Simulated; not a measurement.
Method: DFT PBE, scalar-relativistic, plane waves, PAW. Settings: cutoff 420 eV, Γ-centred meshes spaced at most about 0.3 Å⁻¹, and about 0.25 Å⁻¹ or finer for metals (2π included), Gaussian smearing. No spin polarisation.

These are static total energies at zero pressure.

Problem. Order these relaxed structures of Mo3Ir by energy, lowest first, with the energy over the lowest of them.
A.

Space group P4/mmm (No. 123). a = 3.218 Å, b = 3.218 Å, c = 6.023 Å, α = 90.00°, β = 90.00°, γ = 90.00°
| atom | site | symmetry | x | y | z |
| --- | --- | --- | --- | --- | --- |
| Mo | 2h | 4mm | 0.5000 | 0.5000 | 0.7432 |
| Mo | 1b | 4/mmm | 0.0000 | 0.0000 | 0.5000 |
| Ir | 1a | 4/mmm | 0.0000 | 0.0000 | 0.0000 |

B.

Space group P6_3/mmc (No. 194). a = 5.649 Å, b = 5.649 Å, c = 4.478 Å, α = 90.00°, β = 90.00°, γ = 120.00°
| atom | site | symmetry | x | y | z |
| --- | --- | --- | --- | --- | --- |
| Mo | 6h | mm2 | 0.8346 | 0.6692 | 0.2500 |
| Ir | 2c | -6m2 | 0.3333 | 0.6667 | 0.2500 |

Solution. B (0 meV/atom), A (73 meV/atom). Forms: B Ni3Sn (D0_19) type, P6_3/mmc; A P4/mmm. Counting all near atoms (those within 1.25 times the shortest distance at each site; a plus sign parts nearer from farther groups; a slash parts the counts of unlike sites): B has Mo 12, Ir 12; A has Mo 14/8+6, Ir 14. Both come from invented guesses. The lowest form computed isn't among them: it has the A15 type, space group Pm-3n (No. 223), 15.5 Å³/atom, is reached from a Materials Project cell and lies 137 meV/atom below the best shown. Even the lowest of the cells shown lies +0.04 eV/atom against the elements.

Spin–orbit coupling, which can matter for Ir, is left out. Cells relaxed within their symmetry can be saddle points. Some structure types and database cells were kept out of the candidates from the start, so a known form may be missing.
